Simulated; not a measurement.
# Th: frozen-core PAW against all-electron methods

```
CELL_PARAMETERS angstrom
-2.05500 2.05500 2.05500
2.05500 -2.05500 2.05500
2.05500 2.05500 -2.05500
ATOMIC_POSITIONS crystal
Th 0.00000 0.00000 0.00000
```

The geometry is COD entry 9008553, unchecked; take it as a test cell.

Spin–orbit coupling is left out, though it moves levels of the heavy atoms by tenths of an eV or more.

Methods: DFT, PBEsol, PAW with the program's default frozen-core files, scalar-relativistic; DFT, PBEsol, all-electron LAPW, scalar-relativistic.

For PAW: a Γ-centred 13×13×13 k mesh, Fermi–Dirac smearing of 0.03 eV, cutoff 420 eV, no spin polarisation; the PAW files were made with PBE, and the program remakes their frozen cores for this functional. LAPW targets a basis error of 0.5 meV/atom. The runs share mesh, smearing and spin set-up. Plane-wave (PAW) pressures include the program's estimate of the Pulay term.

Stress and pressure are positive in compression.

Levels count from the Fermi level.

```tsv
quantity	PAW	LAPW
pressure (GPa)	-6.57	-6.51
highest filled level at N (eV)	-0.734	-0.738
lowest empty level at N (eV)	1.124	1.135
highest filled level at Γ (eV)	-4.673	-4.675
lowest empty level at Γ (eV)	1.085	1.096
```

PAW's pressure differs from the LAPW value by -0.06 GPa.

Run times: of two timed runs behind this, the shorter took 4.2 s of wall time and the longer 7.7 s, on one thread (processor not recorded). The program was a development build.
